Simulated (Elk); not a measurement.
The system is NaI.

```
I Na
1.0
     0.00000    3.23640    3.23640
     3.23640    0.00000    3.23640
     3.23640    3.23640    0.00000
I Na
1 1
Cartesian
  3.2364 3.2364 3.2364
  0.0000 0.0000 0.0000
```

Base run:

- Program: Elk 11.2.3 (patched build)
- Functional: TB-mBJ
- Potentials or basis: APW+lo
- rgkmax: 8
- k mesh: 7 × 7 × 7
- Occupations: fermi-dirac, width 0.05 eV
- Spin: no spin polarisation

Its results: band gap on the k mesh 5.51 eV, direct.

The run is repeated on the same cell with these changes: functional from TB-mBJ to PBEsol. What comes out?

Band gap on the k mesh 3.51 eV, direct.

Caveats: spin-orbit coupling is left out, which moves the levels of the heavy elements; some core charge leaks from the spheres; this is a model potential without an energy functional, so only levels have meaning (some runs).

Wall time of the runs with 2 atoms in the input: PBEsol band structure, 14 s; TB-mBJ band structure, 74 s. They ran on 2 threads of Arm Neoverse V1. This isn't a like-for-like benchmark. The hosts were shared with other jobs, which can slow a run.
